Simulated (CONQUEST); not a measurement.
## SnS: equation of state with PBE

SnS:

```
Sn S
1.0
     3.98700    0.00000    0.00000
     0.00000    4.33400    0.00000
     0.00000    0.00000   11.20000
Sn S
4 4
Cartesian
  2.9903 3.8148 9.8627
  0.9968 1.6478 6.9373
  2.9903 2.6862 4.2627
  0.9968 0.5192 1.3373
  2.9903 2.2567 1.6710
  0.9968 0.0897 3.9290
  2.9903 4.2443 7.2710
  0.9968 2.0773 9.5290
```

```yaml
Program: CONQUEST 1.3
Task: equation of state
Functional: PBE
Potentials_or_basis: PseudoDojo NC PBE, SZ, grid of 40 × 48 × 108 points
k_mesh: 7 × 6 × 3
Occupations: fermi-dirac, width 0.05 eV
Spin: no spin polarisation
```

```
Equilibrium volume                        : 28.17 Å³/atom (rough: see the caveat)
Bulk modulus at fixed shape and positions : 49 GPa (rough)
```

Energy against volume, from the lowest point:
| volume (Å³/atom) | energy (meV/atom) |
| --- | --- |
| 22.740 | 198.04 |
| 23.224 | 149.77 |
| 23.708 | 108.33 |
| 24.192 | 73.10 |
| 24.675 | 43.86 |
| 25.159 | 19.67 |
| 25.643 | 0.00 |

All runs of the series together: 4.1 min on 1 thread of AMD EPYC 7R43 64-Core Processor (Zen 3), with other jobs on the host.

Caveat: the minimum lies near or beyond the end of the volumes run; the atomic basis is small; the cell was scaled at fixed shape and fractional positions, which overstates the stiffness of a crystal with free parameters, most of all of layers and chains; the basis of atomic orbitals isn't converged, which shifts pressures, moduli and gaps.
